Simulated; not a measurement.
Take a crystal in which Ge has been replaced by C on all its sites, with the cell rescaled by a rough guess (in some cases also distorted within its space group) and nothing relaxed:

```xyz
4
Lattice="3.1159 0.0000 0.0000 -1.5580 2.6985 0.0000 0.0000 0.0000 8.3285" Properties=species:S:1:pos:R:3 pbc="T T T"
C     0.0000    0.0000    7.9513
C     0.0000    0.0000    3.7870
C     0.0000    1.7990    7.8087
C     1.5580    0.8995    3.6444
```

These are results of DFT PBE, scalar-relativistic, plane waves, PAW, not measurements.

Settings: cutoff 420 eV, Γ-centred mesh 15×15×6 on the computed 4-atom cell, Gaussian smearing of 0.10 eV; no spin polarisation.

Q: Will this cell want to expand or contract, and how hard?

A: The pressure is -48.8 GPa (positive in compression), so the cell would contract.

Q: Is it a metal on this mesh?

A: Yes, a band crosses the Fermi level.

The cell holds layers, and where no dispersion correction was added their binding is poorly described.

This form isn't the element's structure at ambient conditions. The bands only touch here, so at this level the crystal is a zero-gap semiconductor or semimetal, not an ordinary metal.

The PBE single point behind this (4 atoms in its input) took 20 s of wall time on one thread (processor not recorded). Launch command: `dft run input.yaml --threads 1 --pin off --max-ram 1331MiB --backend cpu --events-out ev --progress --plain --runs-dir out`. The program was a development build.
